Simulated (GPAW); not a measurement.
A run of GPAW 26.7.0 is set up as follows.

run.py

```python
from ase import Atoms
from ase.eos import EquationOfState
from ase.io import Trajectory
from ase.units import GPa
from gpaw import GPAW, PW

atoms = Atoms(['Ta'],
              cell=[[-1.65128, 1.65128, 1.65128],
                    [1.65128, -1.65128, 1.65128],
                    [1.65128, 1.65128, -1.65128]],
              scaled_positions=[[0.0, 0.0, 0.0]],
              pbc=True)

traj = Trajectory('eos.traj', 'w')
volumes, energies = [], []
for x in [0.94, 0.96, 0.98, 1.0, 1.02, 1.04, 1.06]:
    a = atoms.copy()
    a.set_cell(atoms.cell * x**(1 / 3), scale_atoms=True)
    calc = GPAW(mode=PW(600),
                xc='MGGA_X_R2SCAN+MGGA_C_R2SCAN',
                kpts={'size': (11, 11, 11), 'gamma': True},
                occupations={'name': 'fermi-dirac', 'width': 0.05},
                nbands=15,
                convergence={'density': 1e-05, 'energy': 1e-05},
                maxiter=150,
                txt=f'eos-{x:.2f}.txt')
    a.calc = calc
    energies.append(a.get_potential_energy(force_consistent=True))
    volumes.append(a.get_volume())
    p = -a.get_stress()[:3].mean() / GPa
    calc.write(f'eos-{x:.2f}.gpw')
    traj.write(a)
    print(f'{x:.2f} {volumes[-1]:10.4f} A^3 {energies[-1]:14.6f} eV {p:9.3f} GPa', flush=True)

v0, e0, B = EquationOfState(volumes, energies, eos='birchmurnaghan').fit()
print(f'V0 = {v0:.4f} A^3, E0 = {e0:.6f} eV, B0 = {B / GPa:.2f} GPa')
```

Potentials or basis: GPAW PAW data sets (gpaw-data 1.2.1), pw.

The run is started by

```sh
$ OMP_NUM_THREADS=1 python run.py
```

(1) Predict the equilibrium volume.

(2) Estimate the bulk modulus.

## Answers

(1) 18.12 Å³/atom (rough: see the caveat).

(2) 200 GPa (rough).

Caveat: the PAW data sets were made with another functional, which shifts forces and pressure a little.

A run of the r2SCAN equation of state behind this needed 4.3 min on one thread of Arm Neoverse V1. The host was shared, so the time is rough.
